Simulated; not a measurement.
Input, command and steps of a relaxation.

```yaml
crystal:
  lattice:
    - [4.5735152776, 0.0, 0.0]
    - [-2.2867576388, 3.960780415, 0.0]
    - [0.0, 0.0, 8.8268314174]
  atoms:
    - { symbol: Ba, position: [0.0, 0.0, 0.0] }
    - { symbol: Ba, position: [0.0, 0.0, 0.5] }
    - { symbol: Ag, position: [0.3333333333, 0.6666666667, 0.75] }
    - { symbol: Ag, position: [0.6666666667, 0.3333333333, 0.25] }
    - { symbol: As, position: [0.3333333333, 0.6666666667, 0.25] }
    - { symbol: As, position: [0.6666666667, 0.3333333333, 0.75] }
basis:
  ecutwfc: 420
kpoints:
  mp_grid: { grid: [9, 9, 4] }
hamiltonian:
  xc: pbe
scf:
  occupations: { method: gaussian, width: 0.1 }
output:
  forces: true
  stress: true
  eigenvalues: true
relax:
  adjacent_minimum: "off"
  f_tol: 0.01
  max_steps: 30
  cell: { stress_tol: 0.1, fix: [volume] }
```

```bash
dft run input.yaml --threads 1 --pin off --max-ram 2560MiB --backend cpu --events-out ev --progress --plain --runs-dir out
```

Theory: DFT PBE, scalar-relativistic, plane waves, PAW.

The volume is held at 0.94 times that of the relaxed cell.

Of 3 frames 3 are shown, positions in Å and forces in eV/Å; the SCF threshold varies from step to step. Steps run on the plane waves of an earlier cell, with a Pulay correction in the pressure. The basis is chosen afresh for the last frame, the zero of the energies, and at times for earlier ones too; energy and pressure step there, also at an unchanged geometry.

```xyz
6
Lattice="4.5735 0.0000 0.0000 -2.2868 3.9608 0.0000 0.0000 0.0000 8.8268" Properties=species:S:1:pos:R:3:forces:R:3 pbc="T T T" step=1 free_energy_over_end_meV_per_atom=0.33 pressure_GPa=3.18
Ba    0.0000    0.0000    0.0000    0.0000    0.0000    0.0000
Ba    0.0000    0.0000    4.4134    0.0000    0.0000    0.0000
Ag    0.0000    2.6405    6.6201    0.0000    0.0000    0.0000
Ag    2.2868    1.3203    2.2067    0.0000    0.0000    0.0000
As    0.0000    2.6405    2.2067    0.0000    0.0000    0.0000
As    2.2868    1.3203    6.6201    0.0000    0.0000    0.0000
6
Lattice="4.5891 0.0000 0.0000 -2.2945 3.9742 0.0000 0.0000 0.0000 8.7671" Properties=species:S:1:pos:R:3:forces:R:3 pbc="T T T" step=2 free_energy_over_end_meV_per_atom=0.00 pressure_GPa=3.04
Ba    0.0000    0.0000    0.0000    0.0000    0.0000    0.0000
Ba    0.0000    0.0000    4.3836    0.0000    0.0000    0.0000
Ag    0.0000    2.6495    6.5753    0.0000    0.0000    0.0000
Ag    2.2945    1.3247    2.1918    0.0000    0.0000    0.0000
As    0.0000    2.6495    2.1918    0.0000    0.0000    0.0000
As    2.2945    1.3247    6.5753    0.0000    0.0000    0.0000
6
Lattice="4.5891 0.0000 0.0000 -2.2945 3.9742 0.0000 0.0000 0.0000 8.7671" Properties=species:S:1:pos:R:3:forces:R:3 pbc="T T T" step=3 free_energy_over_end_meV_per_atom=0.00 pressure_GPa=3.04
Ba    0.0000    0.0000    0.0000    0.0000    0.0000    0.0000
Ba    0.0000    0.0000    4.3836    0.0000    0.0000    0.0000
Ag    0.0000    2.6495    6.5753    0.0000    0.0000    0.0000
Ag    2.2945    1.3247    2.1918    0.0000    0.0000    0.0000
As    0.0000    2.6495    2.1918    0.0000    0.0000    0.0000
As    2.2945    1.3247    6.5753    0.0000    0.0000    0.0000
```

Time: 68 s on 1 thread of Arm Neoverse V1 (shared host), peak memory 0.56 GiB.